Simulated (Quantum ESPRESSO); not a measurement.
Crystal: AgI.

```xyz
2
Lattice="0.0000 3.2365 3.2365 3.2365 0.0000 3.2365 3.2365 3.2365 0.0000" Properties=species:S:1:pos:R:3 pbc="T T T"
I     4.8548    4.8548    4.8548
Ag    0.0000    0.0000    0.0000
```

Measurements of this composition are mostly on another form, of space group No. 229.

Base run:

```yaml
Program: Quantum ESPRESSO 7.5
Functional: AM05
Potentials_or_basis: GBRV 1.5 PBE
Cutoff: 762 eV
Density_cutoff: 6095 eV
k_mesh: 4 × 4 × 4, shifted
Occupations: fermi-dirac, width 0.05 eV
Spin: no spin polarisation
```

Its results: pressure 0.1 GPa; electronic dielectric tensor (diagonal) 5.41.

**Question.** After a change of settings the same cell gave: pressure -0.4 GPa; electronic dielectric tensor (diagonal) 5.55. Which change was it?
A. functional from AM05 to PBE; k mesh from 4 × 4 × 4, shifted to 8 × 8 × 8
B. functional from AM05 to WC
C. functional from AM05 to PBE
D. functional from AM05 to PBE; k mesh from 4 × 4 × 4, shifted to 6 × 6 × 6

**Answer.** B.

Caveats: the potentials were made for another functional, which shifts forces and pressure.

Time and hardware: 11 timed runs behind this (inputs of 2 atoms) took 3.9 to 34 min of wall time each (median 9.4 min), on one thread of Intel Xeon at 2.5 GHz (Skylake/Cascade Lake). The hosts were shared, so the times are rough.
